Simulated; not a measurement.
A run of the program is set up as follows.

The input input.yaml:

```yaml
crystal:
  lattice:
    - [1.4407811828, 0.8318354037, 5.0020960731]
    - [-1.4407811828, 0.8318354037, 5.0020960731]
    - [0.0, -1.6636708075, 5.0020960731]
  atoms:
    - { symbol: Mo, position: [0.75710852, 0.75710852, 0.75710852] }
    - { symbol: Mo, position: [0.24289148, 0.24289148, 0.24289148] }
    - { symbol: "N", position: [0.0, 0.0, 0.0] }
hamiltonian:
  xc: pbesol
  pseudopotentials: { kind: paw }
kpoints:
  mp_grid: { grid: [11, 11, 11] }
scf:
  occupations: { method: fermi_dirac, width: 0.05 }
output:
  forces: true
  stress: true
  eigenvalues: true
relax:
  f_tol: 0.01
  max_steps: 40
  cell: { stress_tol: 0.05, p_target: 20.0 }
```

Potentials or basis: built-in PAW.

Launch:

```bash
$ dft run input.yaml --threads 2 --pin off --max-ram 5632MiB --backend cpu --events-out ev --progress --plain --runs-dir out
```

(1) What does it give for the band gap on the k mesh?

(2) What does it give for the space group after relaxing (to 0.05 Å)?

## Answers

(1) none (metal or under the smearing width).

(2) R-3m (No. 166).

Timing: the PBEsol cell relaxation behind this (3 atoms in its input) needed 65 s (wall time) on 2 threads of AMD EPYC (Zen 3), with a peak memory of 0.43 GiB. The host was shared, and the program was a development build.
